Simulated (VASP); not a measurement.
The system is FeClO.

```
Fe Cl O
1.0
     3.30000    0.00000    0.00000
     0.00000    3.75000    0.00000
     0.00000    0.00000    7.65000
Fe Cl O
2 2 2
Cartesian
  1.6500 0.0000 0.7421
  0.0000 1.8750 6.9080
  0.0000 0.0000 2.3333
  1.6500 1.8750 5.3168
  0.0000 0.0000 7.0151
  1.6500 1.8750 0.6350
```

Base run:

* Program: VASP 6.6.1
* Functional: PBEsol
* Potentials or basis: VASP PAW PBE potentials, release 64 (Fe, Cl, O)
* Cutoff: 520 eV
* k mesh: 7 × 6 × 3
* Occupations: gaussian, width 0.05 eV
* Spin: collinear spin, antiferromagnetic start
* Starting moments: [3.0, -3.0, 0.0, 0.0, 0.0, 0.0] μB
* Hubbard terms: Fe d U = 4 eV

Its results: band gap on the k mesh 0.98 eV, indirect (least direct gap 1.19 eV); pressure 8.7 GPa; net moment 0.00 μB per cell; site moments Fe +4.21, -4.21; Cl +0.21, -0.21; O -0.05, +0.05 μB; largest force 1.409 eV/Å.

The run is repeated on the same cell with these changes: spin from collinear spin, antiferromagnetic start to collinear spin, ferromagnetic start; moments at the start from [3.0, -3.0, 0.0, 0.0, 0.0, 0.0] to [3.0, 3.0, 0.0, 0.0, 0.0, 0.0]. What comes out?

Band gap on the k mesh 0.70 eV, indirect (least direct gap 1.07 eV); pressure 9.1 GPa; net moment 10.00 μB per cell; site moments Fe +4.22; Cl +0.24; O +0.40 μB; largest force 1.264 eV/Å.

Caveats: the PAW data sets were made with another functional, which shifts forces and pressure a little; an odd mesh through Γ misses points on the zone boundary, where band edges often lie; this functional lacks dispersion, which binds the layers, so the pressure and a relaxed spacing across them are unreliable.

Timing: of two timed runs behind this (PBEsol+U single point; inputs of 6 atoms), the shorter took 3 min of wall time and the longer 3.7 min, on one MPI rank of Intel Xeon Platinum 8488C (Sapphire Rapids). Launch command: `mpirun -np 1 vasp_std > vasp.out`. The hosts were shared with other jobs.
